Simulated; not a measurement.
# InTe under changes of volume

One of the cells (29.259 Å³/atom); the others are scaled copies at fixed shape and fractional positions:

```
CELL_PARAMETERS angstrom
3.88236 0.00000 0.00000
0.00000 3.88236 0.00000
0.00000 0.00000 3.88236
ATOMIC_POSITIONS crystal
Te 0.50000 0.50000 0.50000
In 0.00000 0.00000 0.00000
```

The cell comes from a database or a generator and needn't be the stable form of this composition.

- Program: an electronic-structure code
- Functional: PBE
- Potentials or basis: all-electron LAPW, scalar-relativistic
- Cutoff: 170 eV (chosen from the basis error)
- Basis error allowed: 0.0005 eV/atom
- k mesh: 7 × 7 × 7
- Occupations: fermi-dirac, width 0.05 eV
- Spin: no spin polarisation

```csv
volume (Å³/atom),energy over the lowest point (meV/atom),pressure (GPa)
27.503,13.80,2.4
28.088,6.49,1.7
28.674,1.75,0.9
29.259,0.00,0.1
29.844,?,?
30.429,4.79,-1.3
31.014,10.67,-1.8
```

Task: What does the run at 29.844 Å³/atom give?

Result: Energy over the lowest point 1.12 meV/atom; pressure -0.6 GPa.

Worked out: A Birch-Murnaghan fit of order 3 (a polynomial in V^(-2/3)) to the other rows has its minimum at 29.33 Å³/atom with B0 = V·E''(V) = 37 GPa (rough, since the energies scatter). It gives 1.09 meV/atom at 29.844 Å³/atom, against the run's 1.12, and -dE/dV = -0.6 GPa, against -0.6.

Energies are extrapolated to zero smearing.

Run times: 7 timed runs behind this (PBE single point; inputs of 2 atoms) took 7 to 7.5 s of wall time each (median 7.1 s), on one thread of Arm Neoverse V1. Launch command: `dft run input.yaml --threads 1 --pin off --max-ram 3072MiB --backend cpu --events-out ev --progress --plain --runs-dir out`. The hosts were shared, so the times are rough. The program was a development build.
